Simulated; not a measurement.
**CaGeP2O8, one structure, two calculations**

Cell: a computed structure from the Materials Project (it need not be an observed phase), taken as it stands.

Space group C2/c (No. 15); a = 15.9414, b = 5.1713, c = 7.8402 Å, β = 116.85°.

| site | Wyckoff | site symmetry | x | y | z |
| --- | --- | --- | --- | --- | --- |
| Ca | 4e | 2 | 0.5000 | 0.2845 | 0.7500 |
| Ge | 4d | -1 | 0.2500 | 0.2500 | 0.5000 |
| P | 8f | 1 | 0.6413 | 0.2465 | 0.2532 |
| O9 | 8f | 1 | 0.1526 | 0.9912 | 0.3825 |
| O13 | 8f | 1 | 0.6487 | 0.9939 | 0.3718 |
| O17 | 8f | 1 | 0.7261 | 0.2450 | 0.2086 |
| O21 | 8f | 1 | 0.5443 | 0.2600 | 0.0868 |

One atom of each set is listed; the run and its k-mesh use a cell of 24 atoms with edges of 8.38, 8.38, 7.84 Å.

First run. All values are calculated (DFT, PBE, plane waves and PAW, scalar-relativistic, 420 eV cutoff, Γ-centred 5×5×3 k-points, Fermi–Dirac smearing 0.02 eV), not measured.

```
site  V_zz (10²¹ V/m²)     η
  Ca             -3.47  0.75
  Ge             -5.54  0.25
   P             -3.08  0.14
  O9             11.45  0.56
 O13             11.34  0.60
 O17             13.27  0.45
 O21              8.01  0.32
```

Second run. The same atoms and settings, except that the functional is r2SCAN and the cutoff is 500 eV.

Problem. What does the second run give?

Solution. 

| site | V_zz | η | change of V_zz |
| --- | --- | --- | --- |
| Ca | -3.61 | 0.76 | -0.14 |
| Ge | -5.75 | 0.24 | -0.21 |
| P | -3.27 | 0.12 | -0.19 |
| O9 | 11.61 | 0.54 | +0.16 |
| O13 | 11.49 | 0.58 | +0.15 |
| O17 | 13.44 | 0.46 | +0.17 |
| O21 | 8.17 | 0.32 | +0.16 |

The largest change of V_zz is on Ge, from -5.54 to -5.75. In per cent, |V_zz| changes by +4 on Ca, +4 on Ge, +6 on P, +1 to +2 on O (all sites that start above 0.5).

For the second run: At this cell the r2SCAN pressure is -6 GPa, so with r2SCAN the cell would shrink if it were relaxed. The entry's cell may itself be off. The largest force is 0.5 eV/Å, so the atoms aren't at the calculated equilibrium and relaxing them would move these values.

Of two timed runs behind this (inputs of 24 atoms), the shorter took 44 s of wall time and the longer 86 s, on one thread of Intel Xeon 6975P-C (Granite Rapids). Launch command: `dft run input.yaml --threads 1 --pin off --max-ram 2560MiB --backend cpu --events-out ev --progress --plain --runs-dir out`. The hosts were shared, and the program was a development build.
